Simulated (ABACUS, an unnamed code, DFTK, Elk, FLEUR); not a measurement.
# Fitting the PBE energy curve of W

```
W
1.0
    -1.58234    1.58234    1.58234
     1.58234   -1.58234    1.58234
     1.58234    1.58234   -1.58234
W
1
Direct
  0.00000 0.00000 0.00000
```

The cell was scaled at fixed shape and fractions and run with ABACUS, PseudoDojo NC SR 0.4.1 PBE standard, plane waves, cutoff 1007 eV; PBE, k mesh 12 × 12 × 12 on the cell of 1 atom, fermi-dirac occupations of 0.05 eV, no spin polarisation, no spin-orbit coupling. Energies are those that the program minimises, any entropy of the smearing included. For a metal such a mesh isn't converged to the digits shown.

| V (Å³/atom) | energy over the lowest row (meV/atom) |
| --- | --- |
| 14.8967 | 104.80 |
| 15.2137 | ? |
| 15.5306 | 24.12 |
| 15.8476 | 5.65 |
| 16.1646 | 0.00 |
| 16.4815 | 6.03 |
| 16.7985 | 22.65 |

Problem. Fit the third-order Birch-Murnaghan form, give V0, B0 and B′, and predict the energy left open.

Solution. With y = (V0/V)^(2/3), E = E0 + (9 V0 B0/16) [(y - 1)³ B′ + (y - 1)² (6 - 4y)]. Least squares through the rows shown give V0 = 16.1545 Å³/atom, E0 = 0.00 meV, B0 = 301.1 GPa (1 eV/Å³ = 160.218 GPa) and B′ = 3.83, with a largest miss of 0.01 meV. At V = 15.2137 the form with these constants gives 56.69 meV; the run gave 56.71 meV an atom. Other set-ups at this level, from all their volumes (Å³/atom, GPa): unnamed code, unnamed-code PAW (earlier soft set): V0 16.149, B0 300.8; DFTK, PseudoDojo SR PBE 0.4.1 standard (PBE): V0 16.153, B0 301.3; Elk, all-electron APW+lo, large basis: V0 16.154, B0 298.8; FLEUR, all-electron, FLAPW: V0 16.155, B0 299.8. Measured volume: 15.86 Å³/atom at 297.95 K (a printed reference work), so the fit lies +1.9 % from it. The runs are for a static lattice.

Wall time of the runs: PBE equation of state in the unnamed code, 6.5 s on one thread. The times give a sense of scale. The hosts were shared, so the times are rough. The unnamed code was a development build.
